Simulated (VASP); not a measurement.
# AlN (F-43m): how the needed settings depend on the question

VASP 6.6.1, PBE, PAW potentials Al, N.

How a row was found: one setting at a time is tightened, the rest of the input stays as it is, and the loosest value from which all tighter runs agree with the tightest within half of the tolerance is taken. Where several quantities are wanted, the most demanding one decides.

| Calculation | Wanted | Cutoff ENCUT (eV) | k mesh (largest spacing, 1/Å) |
|---|---|---|---|
| Optical spectrum of independent particles | ε at zero frequency, electronic within 1 %; spectrum (imaginary part of ε) within 10 % | 360 | > 21 × 21 × 21 (< 0.12) |
| Projections on local functions | filling of the local functions (per spin) within 0.005 | 600 | ≤ 4 × 4 × 4 (≥ 0.62) |
| Energy difference of two geometries | energy difference within 0.5 meV/atom | 460 | ≤ 3 × 3 × 3 (≥ 0.83) |
| NMR shieldings | isotropic shielding within 1 ppm; span within 2 ppm | 800 | 9 × 9 × 9 (0.28) |

A ≤ means that even the loosest run tried was enough; a > means that the value before the tightest run was still off, so the need isn't settled.

The highest cutoff, 800 eV, is asked for by: NMR shieldings; the lowest, 360 eV, is enough for: optical spectrum of independent particles. The densest k mesh, > 21 × 21 × 21 (< 0.12), belongs to: optical spectrum of independent particles.

## The tuned input of one series: AlN (F-43m), energy difference of two geometries

PBE, energy difference of two geometries; PAW potentials Al, N (PBE set).

INCAR:
```
ALGO = Normal
EDIFF = 0.001
EFERMI = MIDGAP
ENCUT = 460
GGA = PE
GGA_COMPAT = False
ISIF = 2
ISMEAR = 0
LASPH = False
LCHARG = False
LREAL = False
LWAVE = False
NELM = 120
PREC = Low
SIGMA = 0.03
```

KPOINTS:
```
Automatic mesh
0
Gamma
  3 3 3
  0 0 0
```

POSCAR.step1:
```
AlN
1.0
    0.0000000000      2.1839935596      2.1839935596
    2.1839935596      0.0000000000      2.1839935596
    2.1839935596      2.1839935596      0.0000000000
Al N
1 1
Direct
    0.0000000000      0.0000000000      0.0000000000
    0.2500000000      0.2500000000      0.2500000000
```

POSCAR.step2:
```
AlN
1.0
    0.0000000000      2.1839935596      2.2167534630
    2.1839935596      0.0000000000      2.2167534630
    2.1839935596      2.1839935596      0.0000000000
Al N
1 1
Direct
    0.0000000000      0.0000000000      0.0000000000
    0.2591575400      0.2591575400      0.2408424600
```

Commands (each step's output is kept before the next begins):
```
cat potpaw_PBE.64/Al/POTCAR potpaw_PBE.64/N/POTCAR > POTCAR
cp POSCAR.step1 POSCAR
mpirun -np 1 vasp_std > vasp.out
cp POSCAR.step2 POSCAR
mpirun -np 1 vasp_std > vasp.out
```

Run times: 4 timed runs behind this (PBE relaxation; inputs of 2 atoms) needed 2.4 to 21 min of wall time each, on 1 to 4 MPI ranks of various AMD EPYC and Intel Xeon processors. The hosts were shared with other jobs.
